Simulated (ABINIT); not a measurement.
NbC (Niobocarbide):

```
Nb C
1.0
     0.00000    2.23455    2.23455
     2.23455    0.00000    2.23455
     2.23455    2.23455    0.00000
Nb C
1 1
Direct
  0.00000 0.00000 0.00000
  0.50000 0.50000 0.50000
```

Base run:

- Program: ABINIT 10.8.3 (patched build)
- Functional: WC
- Potentials or basis: JTH PAW PBE v2.0
- Cutoff: 544 eV
- k mesh: 10 × 10 × 10
- Occupations: fermi-dirac, width 0.05 eV
- Spin: spin-orbit coupling, no magnetisation

Its results: band gap on the k mesh none (metal or under the smearing width); pressure -3.3 GPa.

Question: The run is repeated on the same cell with these changes: functional from WC to BP86. What comes out?

Answer: Band gap on the k mesh none (metal or under the smearing width); pressure 4.4 GPa.

Caveats: the PAW data sets were made with another functional, which shifts forces and pressure a little.

Timing: of two timed runs behind this (inputs of 2 atoms), the shorter took 2.6 min of wall time and the longer 2.7 min, on one thread of Arm Neoverse V2. The hosts were shared with other jobs.
